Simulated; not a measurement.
What does this script print? It uses an electronic-structure code through its Python package.

The script, `bands.py`:
```python
"""Band structure of NaMgAs."""

import dft as az
import numpy as np

vectors = np.array([
    [4.417, 0.0, 0.0],
    [0.0, 4.417, 0.0],
    [0.0, 0.0, 7.13],
])
cell = (
    az.Lattice.of(vectors)
    .atom("Na", (0.5, 0.0, 0.63048))
    .atom("Na", (0.0, 0.5, 0.36952))
    .atom("Mg", (0.0, 0.0, 0.0))
    .atom("Mg", (0.5, 0.5, 0.0))
    .atom("As", (0.5, 0.0, 0.21441))
    .atom("As", (0.0, 0.5, 0.78559))
)

# high-symmetry points in fractions of the reciprocal vectors
path = [
    ("G", (0.0, 0.0, 0.0)),
    ("X", (0.0, 0.5, 0.0)),
    ("M", (0.5, 0.5, 0.0)),
    ("G", (0.0, 0.0, 0.0)),
    ("Z", (0.0, 0.0, 0.5)),
    ("R", (0.0, 0.5, 0.5)),
]
calc = (
    cell.calculation()
    .functional("rpbe", dispersion="D4")
    .basis(380)
    .accuracy("medium")
    .kpoints(mesh=(5, 5, 3))
    .occupations("Fixed")
    .mixing("anderson")
    .scf(tolerance=1e-06, algorithm="density_mixing", self_checks="high")
    .band_structure([point for _, point in path], intervals=10)
)
session = calc.session()
planned = session.plan(threads=1)
result = planned.execute()
r = result.report

energy = r["free_energy_ev"]
print("NaMgAs: {:.6f} eV = {:.6f} Ry = {:.6f} Ha".format(energy, energy / 13.605693, energy / 27.211386))
print("Fermi level {:.4f} eV, {} k-points, {} symmetry operations".format(r["fermi_energy_ev"], r["n_kpoints"], r["n_symmetry_ops"]))

bands = result.band_structure()
fermi = bands.fermi_energy_ev
for spin, channel in enumerate(bands.channels):
    print("channel", spin, "- levels within 4 eV of the Fermi level")
    for i, (label, _) in enumerate(path):
        levels = channel.eigenvalues_ev[i * 10] - fermi
        print(f"  {label:3s}", " ".join(f"{e:7.3f}" for e in levels if abs(e) < 4))
```

```console
$ python bands.py
DeckWarning: basis.ecutwfc = 380 eV is below the records' recommended 420 eV, and the density's cutoff is lower with it unless basis.ecutrho_ratio is high enough to keep the records' density cutoff: compare with a run at a higher cutoff
NaMgAs: -16560.639314 eV = -1217.184550 Ry = -608.592275 Ha
Fermi level 5.4586 eV, 12 k-points, 16 symmetry operations
channel 0 - levels within 4 eV of the Fermi level
  G    -3.221  -1.332  -1.332  -0.477   0.000   0.000   1.131   1.784   2.802
  X    -3.347  -3.347  -1.387  -1.387  -0.428  -0.428   3.346   3.346
  M    -3.362  -3.362  -1.517  -1.517  -1.507  -1.507   1.753   1.753   2.762   2.762
  G    -3.221  -1.332  -1.332  -0.477   0.000   0.000   1.131   1.784   2.802
  Z    -2.641  -1.748  -1.259  -1.259  -0.158  -0.158   2.026   2.750   3.070
  R    -3.629  -3.629  -0.656  -0.656  -0.420  -0.420   2.329   2.329
```
(Warnings from the package without file and line.)

Notes:
- These settings explore the input space; cutoff and mesh may be short of convergence.
- The cutoff lies under the one recommended for these potentials.
- The computed bands are complete only to about 5.2 eV above the Fermi level.
- The Fermi level of a run with fixed occupations marks the highest occupied state on its mesh, not mid-gap.
- Only differences from the Fermi energy are physical; the zero of the scale is a convention.
- The starting cell is as deposited in a crystallographic database; the results hold for this polymorph, which needn't be the stable one.
- Levels are Kohn-Sham eigenvalues on this mesh, without spin-orbit coupling.
- Cost: roughly 9 core-seconds.

(Lines on the test bed's own set-up are left out of the output.)
